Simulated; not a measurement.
## A run on Ga2Cu that went wrong

Intended: Ga2Cu, PBE, plane waves and PAW. The input:

```yaml
crystal:
  lattice:
    - [2.83, 0.0, 0.0]
    - [0.0, 2.83, 0.0]
    - [0.0, 0.0, 5.839]
  atoms:
    - { symbol: Ga, position: [0.0, 0.0, 0.0] }
    - { symbol: Ga, position: [0.5, 0.5, 0.705] }
    - { symbol: Cu, position: [0.5, 0.5, 0.295] }
basis:
  ecutwfc: 420
kpoints:
  mp_grid: { grid: [14, 14, 8] }
hamiltonian:
  xc: pbe
scf:
  occupations: { method: gaussian, width: 0.1 }
output:
  forces: true
  stress: true
  eigenvalues: true
```

Output, shortened (HF is the Harris–Foulkes energy, dr2 the density residual in eV):

```text
Pseudopotential: Ga, paw, valence charge 13, recommended cutoff 420 eV (normal)
Pseudopotential: Cu, paw, valence charge 19, recommended cutoff 420 eV (normal)
Crystal: 3 atoms, lattice volume = 46.764 Å³
Basis set: ecut = 420 eV, 927 PW (Γ), exchange–correlation on 40×40×80 points (8 copies of the dense FFT grid, shifted against one another)
Bands: 27, of which v1, the nominal top of the filled ones, is band 23 counted from 1 (22 counted from 0)
Symmetry: 8 space group operations
Space group: P4mm (ITA 99), of the structure as read, at distance tolerance 3.6e-5 Å
k-points: 180 of 1568 (time reversal used)
Initial density: superposition of atomic densities, corrected by the library's trained network
SCF iter   1: HF=-14190.756731 eV  Δρ=2.24e-3  dr2=3.03e-3
SCF iter   2: HF=-14190.756464 eV  Δρ=1.21e-3  dr2=1.56e-3
SCF iter   3: HF=-14190.756412 eV  Δρ=9.53e-4  dr2=5.47e-4
SCF iter   4: HF=-14190.756291 eV  Δρ=2.50e-4  dr2=7.06e-5
SCF iter   5: HF=-14190.756276 eV  Δρ=1.08e-4  dr2=6.93e-6
SCF iter   6: HF=-14190.756276 eV  Δρ=4.03e-5  dr2=7.61e-7
SCF iter   7: HF=-14190.756276 eV  Δρ=3.15e-5  dr2=3.83e-7
SCF iter   8: F=-14190.756276 eV  HF=-14190.756276 eV  Δρ=9.81e-6  dr2=5.92e-8
SCF 1 converged in 8 iterations: F = -14190.756276 eV  dr2 = 5.92e-8
SCF converged after 8 iterations
Free energy (F): -14190.756276 eV
E sigma→0 (E₀):  -14190.754350 eV
Entropy (-TS):   -0.003853 eV (-1.284 meV/atom)
Fermi energy:    12.266419 eV
--- Forces (eV/Å), atoms counted from 1 ---
  atom   1  Ga     0.00000000     0.00000000     1.46099078
  atom   2  Ga    -0.00000000     0.00000000    -1.23630991
  atom   3  Cu     0.00000000     0.00000000    -0.22476334
--- Stress (GPa, compression-positive) ---
        5.524987       0.000000      -0.000000
        0.000000       5.524987       0.000000
       -0.000000       0.000000       9.148931
  P = ⅓ Tr σ = 6.7330 GPa (67.330 kbar)
```

**Question.** The run converged, but its numbers aren't those of the intended crystal and state. Why?

**Answer.** The fault is two atoms' positions swapped. Two unlike atoms sit on each other's sites. The cure is the atoms on their own sites.

Mended input, as a difference:

```diff
 crystal:
   atoms:
-    - { symbol: Ga, position: [0.0, 0.0, 0.0] }
+    - { symbol: Ga, position: [0.5, 0.5, 0.295] }
-    - { symbol: Cu, position: [0.5, 0.5, 0.295] }
+    - { symbol: Cu, position: [0.0, 0.0, 0.0] }
```

With the mended input the run converges and gives a pressure of 1.34 GPa, a largest force of 0.982 eV/Å, no gap. The faulty run's energy lay 209 meV per atom higher.

Cost: of two timed runs behind this (PBE single point; inputs of 3 atoms), the shorter took 4.6 s of wall time and the longer 5.9 s, on 2 threads (processor not recorded). The program was a development build.
